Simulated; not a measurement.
A surface is cut from this relaxed crystal of La2O3:

```
La O
1.0
     3.94045    0.00000    0.00000
    -1.97023    3.41253    0.00000
     0.00000    0.00000    6.18734
La O
2 3
Direct
  0.66667 0.33333 0.75263
  0.33333 0.66667 0.24737
  0.66667 0.33333 0.35470
  0.33333 0.66667 0.64530
  0.00000 0.00000 0.00000
```

Miller indices refer to the conventional cell of P-3m1 (No. 164), a = 3.940 Å, b = 3.940 Å, c = 6.187 Å, α = 90.00°, β = 90.00°, γ = 120.00°. The bulk's gap is 3.83 eV.

The (001) slab of 10 planes, 10.6 Å thick with 15 Å of vacuum as cut; outer planes O (top) and O (bottom).

These are results of DFT PBE, scalar-relativistic, plane waves, PAW, not measurements. Settings: cutoff 420 eV, Γ-centred mesh 9×9×1 on the computed 10-atom cell, Gaussian smearing of 0.05 eV; no spin polarisation. The cell repeats along c with a dipole correction in the vacuum.

With the atoms at the bulk's places:

For the slab as cut, the surface energy (mean of both faces) is 0.64 J/m² and the gap of the slab on the mesh is 3.96 eV.

Problem. What changes when all atoms relax within this surface cell and its symmetry?

Solution. The energy falls by 0.008 J/m² a face, and the largest move is 0.05 Å.

```
Surface energy (mean of both faces) : 0.64 J/m²
Gap of the slab on the mesh         : 4.04 eV
```

```csv
plane (bottom to top),atoms,"spacing to next, bulk (Å)",relaxed (Å),change (%)
1,O,0.664,0.618,-7.0
2,La,1.531,1.537,+0.4
3,O,1.531,1.519,-0.8
4,La,0.664,0.666,+0.3
5,O,1.798,1.797,-0.1
6,O,0.664,0.666,+0.3
7,La,1.531,1.519,-0.8
8,O,1.531,1.537,+0.4
9,La,0.664,0.618,-7.0
10,O,,,
```

Spin-orbit coupling is left out, which matters for the bands of heavy elements. An odd mesh misses points on the zone edge, so a gap read on it can be too wide.

Wall-clock times, where recorded: PBE single point (2 runs, 5 to 10 atoms), 4.3 to 9.5 s each on 4 threads of Arm Neoverse V1; PBE cell relaxation (5 atoms), 24 s on 4 threads of Intel Xeon at 2.5 GHz (Skylake/Cascade Lake); PBE relaxation (10 atoms), 28 s on 4 threads of Arm Neoverse V1. Launch command: `dft run input.yaml --threads 4 --pin off --max-ram 8192MiB --backend cpu --events-out ev --progress --plain --runs-dir out`. The times give a sense of scale, and aren't a controlled comparison. The hosts were shared, so the times are rough. The program was a development build.
